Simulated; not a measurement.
Input of a run:

Contents of input:

```
crystal:
  lattice:
    - [1.370260657, 0.7911203592, 4.4762400203]
    - [-1.370260657, 0.7911203592, 4.4762400203]
    - [0.0, -1.5822407183, 4.4762400203]
  atoms:
    - { symbol: Pt, position: [0.0, 0.0, 0.0] }
    - { symbol: Rh, position: [0.5, 0.5, 0.5] }
hamiltonian:
  xc:
    exchange: hjs_pbesol
    correlation: pbesol
    exx: { coeff: 0.25, omega: 0.207 }
  pseudopotentials: { kind: paw }
kpoints:
  mp_grid: { grid: [6, 6, 6] }
  band_path:
    path:
      - [[0.0, 0.0, 0.0], [0.5, 0.0, 0.0], [0.5, 0.1874908094, -0.1874908094]]
      - [[0.8125091906, 0.5, 0.1874908094], [0.5, 0.5, 0.5], [0.0, 0.0, 0.0], [0.3437454047, 0.0, -0.3437454047]]
      - [[0.6562545953, 0.3437454047, 0.0], [0.5, 0.5, 0.0], [0.6562545953, 0.6562545953, 0.1874908094], [0.5, 0.5, 0.5]]
      - [[0.5, 0.0, 0.0], [0.8125091906, 0.3437454047, 0.3437454047]]
    npoints: 4
scf:
  occupations: { method: fermi_dirac, width: 0.05 }
  n_extra_bands: 6
output:
  forces: true
  stress: true
  eigenvalues: true
  fatbands: false
  write_density: true
  write_potential: true
  elf: true
  volumetric_format: npy
```

(1) Estimate the pressure.

(2) What does it give for the band gap on the k mesh?

Results:

(1) -11.8 GPa.

(2) none (metal or under the smearing width).

Caveat: the k mesh is coarse (spacing up to 0.45 Å⁻¹), so the values aren't converged, least of all with exact exchange; spin-orbit coupling is left out, which moves the levels of the heavy elements; the PAW data sets come from PBE, with cores solved anew for the run's functional, which leaves a small shift of forces and pressure; the thresholds are loose for stress.

Timing: the HSEsol band structure behind this (2 atoms in its input) took 52 s on one NVIDIA H100 GPU, with 2 threads of AMD EPYC 7R13 (Zen 3). The host was shared, and the program was a development build.
